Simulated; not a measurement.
## Dy: single point with PBE

Dy:

```
Dy
1.0
     3.59030    0.00000    0.00000
    -1.79515    3.10929    0.00000
     0.00000    0.00000    5.64750
Dy
2
Cartesian
  1.7952 1.0364 4.2356
  0.0000 2.0729 1.4119
```

- Program: an electronic-structure code
- Task: single point
- Functional: PBE
- Potentials or basis: built-in PAW
- Cutoff: 420 eV (not typed: the program's choice for these potentials)
- k mesh: 7 × 7 × 4
- Occupations: fermi-dirac, width 0.05 eV
- Spin: collinear spin, ferromagnetic start
- Starting moments: [6.25, 6.25] μB
- Fixed moment: 12.5 μB

```yaml
Pressure: 4.1 GPa
Net_moment: 12.50 μB per cell
Absolute_moment: 12.50 μB per cell
Site_moments: Dy +5.60 μB
```

Stress tensor (GPa, compression positive):
```
3.35 0.00 0.00
0.00 3.35 0.00
0.00 0.00 5.53
```

Wall time 4.7 s on 2 threads of Arm Neoverse V1, on a shared host, peak memory 0.35 GiB.

Caveat: the magnetic or orbital state may not be the lowest; the total moment is fixed, so each spin has its own Fermi level; the thresholds are loose for stress. The state reached can hang on the start; a lower one may exist.
